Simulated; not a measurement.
The system is LaHg2.

```
Hg La
1.0
     4.95800    0.00000    0.00000
    -2.47900    4.29375    0.00000
     0.00000    0.00000    3.64000
Hg La
2 1
Direct
  0.66667 0.33333 0.50000
  0.33333 0.66667 0.50000
  0.00000 0.00000 0.00000
```

| Property | Result |
| --- | --- |
| Program | unnamed code |
| Task | single point |
| Functional | PBE |
| Potentials or basis | built-in PAW |
| Cutoff | 420 eV (not typed: the program's choice for these potentials) |
| k mesh | 6 × 6 × 7 |
| Occupations | fermi-dirac, width 0.05 eV |
| Spin | no spin polarisation |

On this cell: pressure 3.3 GPa; largest force under 0.003 eV/Å; band gap on the k mesh none (metal or under the smearing width).

The same run follows on a disturbed copy (atoms moved at random, drawn with an rms of 0.05 Å):

```
Hg La
1.0
     4.95800    0.00000    0.00000
    -2.47900    4.29375    0.00000
     0.00000    0.00000    3.64000
Hg La
2 1
Cartesian
  2.4888 1.4596 1.8193
  0.0260 2.8488 1.7913
  -0.0075 -0.0251 -0.0256
```

**Question.** What does the disturbed cell give?

**Answer.** The energy (extrapolated to zero smearing) moves by +3.4 meV/atom; pressure 3.4 GPa; largest force 0.318 eV/Å; band gap on the k mesh none (metal or under the smearing width).

Forces on the atoms (eV/Å):
```
Hg   0.057 -0.310 -0.038
Hg  -0.157  0.173  0.003
La   0.100  0.138  0.035
```

Stress tensor (GPa, compression positive):
```
 4.42 -0.10  0.01
-0.10  3.95  0.01
 0.01  0.01  1.90
```

Cost: of two timed runs behind this (PBE single point; inputs of 3 atoms), the shorter took 1 s of wall time and the longer 6.4 s, on 2 threads of Intel Xeon Platinum 8581C (Emerald Rapids). Launch command: `dft run input.yaml --threads 2 --pin off --max-ram 5120MiB --backend cpu --events-out ev --progress --plain --runs-dir out`. The hosts were shared, so the times are rough. The program was a development build.
